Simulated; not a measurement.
A 12-atom cell of ZrO2 started from a crystallographic database: a band-structure calculation in a PAW code (PBE). Cell and atoms come from a relaxation with r2SCAN.

```yaml
crystal:
  lattice:
    - [5.2866274263, 0.0, 0.0]
    - [0.0, 5.0727027697, 0.0]
    - [0.0, 0.0, 5.0980498608]
  atoms:
    - { symbol: Zr, position: [0.9694349818, 0.7335276702, 0.7512065003] }
    - { symbol: Zr, position: [0.0305650182, 0.2664723298, 0.2512065003] }
    - { symbol: Zr, position: [0.4694349818, 0.2664723298, 0.7512065003] }
    - { symbol: Zr, position: [0.5305650182, 0.7335276702, 0.2512065003] }
    - { symbol: O, position: [0.6341111608, 0.9322157607, 0.8928131634] }
    - { symbol: O, position: [0.3658888392, 0.0677842393, 0.3928131634] }
    - { symbol: O, position: [0.1341111608, 0.0677842393, 0.8928131634] }
    - { symbol: O, position: [0.8658888392, 0.9322157607, 0.3928131634] }
    - { symbol: O, position: [0.7705720014, 0.4636329632, -1.96637e-05] }
    - { symbol: O, position: [0.2294279986, 0.5363670368, 0.4999803363] }
    - { symbol: O, position: [0.2705720014, 0.5363670368, -1.96637e-05] }
    - { symbol: O, position: [0.7294279986, 0.4636329632, 0.4999803363] }
kpoints:
  mp_grid: { grid: [6, 6, 6] }
  band_path:
    path:
      - [[0.0, 0.0, 0.0], [0.5, 0.0, 0.0], [0.5, 0.5, 0.0], [0.0, 0.5, 0.0], [0.0, 0.0, 0.0], [0.0, 0.0, 0.5], [0.5, 0.0, 0.5], [0.5, 0.5, 0.5], [0.0, 0.5, 0.5], [0.0, 0.0, 0.5]]
      - [[0.5, 0.0, 0.0], [0.5, 0.0, 0.5]]
      - [[0.0, 0.5, 0.0], [0.0, 0.5, 0.5]]
      - [[0.5, 0.5, 0.0], [0.5, 0.5, 0.5]]
    npoints: 10
hamiltonian:
  xc: pbe
scf:
  occupations: { method: fermi_dirac, width: 0.02 }
  n_extra_bands: 7
output:
  forces: true
  stress: true
  eigenvalues: true
```

Some lines of the output have been replaced by numbered gaps.
```
scf.n_extra_bands = 7 over 48 filled bands (N_el = 96.0): the run solves 55 bands
Pseudopotential: Zr, paw, valence charge 12, recommended cutoff 420 eV (normal)
Pseudopotential: O, paw, valence charge 6, recommended cutoff 420 eV (normal)
Functional definition: PBE
Crystal: 12 atoms, lattice volume = 136.717 Å³
Basis set: ecut = 420 eV, 2649 PW (Γ)
[1]
preconditioner: auto → Resta (q_TF=auto, 2.572 Å⁻¹)  ε∞=4.4  [insulator: Δε(μ)=3.935 eV  σ=0.020 eV  ℏωp=29.8 eV]
NSCF: frozen V_eff on 124 k-points
Free energy (F): -21295.819527 eV
Fermi energy:    13.025730 eV
--- Forces (eV/Å), atoms counted from 1 ---
  atom   1  Zr    -0.00546    -0.00373      0.03505
  atom   2  Zr      0.00546      0.00373      0.03505
  atom   3  Zr    -0.00546      0.00373      0.03505
  atom   4  Zr      0.00546    -0.00373      0.03505
  atom   5  O     -0.01043    -0.00112    -0.00445
  atom   6  O       0.01043      0.00112    -0.00445
  atom   7  O     -0.01043      0.00112    -0.00445
  atom   8  O       0.01043    -0.00112    -0.00445
  atom   9  O     -0.00620    -0.02512    -0.03058
  atom  10  O       0.00620      0.02512    -0.03058
  atom  11  O     -0.00620      0.02512    -0.03058
  atom  12  O       0.00620    -0.02512    -0.03058
--- Stress (GPa, compression-positive) ---
[2]
--- Band table (eV; the first three rows and the last of 64) ---
  k-point 0: bands = […, 10.0399, 10.1799, 10.3331, 10.8362, 10.9734, 11.0926, 15.5057, 15.5188, 15.7304, 16.0178, …]
  k-point 1: bands = […, 10.0969, 10.1623, 10.2149, 10.7913, 10.9320, 11.0229, 15.3454, 15.5207, 15.7300, 15.9696, …]
  k-point 2: bands = […, 10.1319, 10.2675, 10.5160, 10.7733, 10.8543, 10.8987, 15.1391, 15.4483, 15.5617, 15.8125, …]
  k-point 63: bands = […, 9.6815, 9.6815, 10.2714, 10.2714, 10.2714, 10.2714, 15.1996, 15.1996, 15.1996, 15.1996, …]
```

Q: What stood in the gaps? They hold the stress, the symmetry found.

A:
```
[1]
Symmetry: 4 space group operations
Space group: Pca21 (ITA 29)
[2]
        3.753575       0.000000       0.000000
        0.000000       3.699763       0.000000
        0.000000       0.000000       3.632271
  P = ⅓ Tr σ = 3.6952 GPa (36.952 kbar)
```

Run as `dft run input.yaml --threads 4 --pin off --max-ram 7372MiB --backend cpu --events-out ev --progress --plain --runs-dir out`.

Q: What wall time did it need on 4 threads of Arm Neoverse V1, on a shared host, load about 0.6 per core, and what peak of host memory did it reach?

A: About 33 s, with a peak of 0.78 GiB.

The values are computed, spin-unpolarised, and not measurements.
